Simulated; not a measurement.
**AgAu: equation of state with r2SCAN**

The system is AgAu.

```xyz
2
Lattice="2.9352 0.0000 0.0000 -1.4676 2.5419 0.0000 0.0000 0.0000 4.6969" Properties=species:S:1:pos:R:3 pbc="T T T"
Au    1.4676    0.8473    0.0000
Ag    0.0000    0.0000    2.3485
```

The cell comes from a database or a generator and needn't be the stable form of this composition.

| Property | Result |
| --- | --- |
| Program | unnamed code |
| Task | equation of state |
| Functional | r2SCAN |
| Potentials or basis | all-electron LAPW, scalar-relativistic |
| Basis error allowed | 0.001 eV/atom |
| k mesh | 10 × 10 × 6 |
| Occupations | fermi-dirac, width 0.05 eV |
| Spin | no spin polarisation |

| Quantity | Value |
| --- | --- |
| Equilibrium volume | 17.48 Å³/atom |
| Bulk modulus at fixed shape and positions | 125 GPa |
| Pressure derivative of the bulk modulus | 5.7 |

Energy against volume, from the lowest point:
| volume (Å³/atom) | energy (meV/atom) |
| --- | --- |
| 16.470 | 25.60 |
| 16.821 | 10.35 |
| 17.171 | 2.09 |
| 17.522 | 0.00 |
| 17.872 | 3.29 |
| 18.223 | 11.27 |
| 18.573 | 23.34 |

All runs of the series together: 5 min on 1 thread of Arm Neoverse V2, on a shared host.

Caveat: the cell was scaled at fixed shape and fractional positions, which overstates the stiffness of a crystal with free parameters, most of all of layers and chains. The run has no spin-orbit coupling, so splittings on Au are missing.
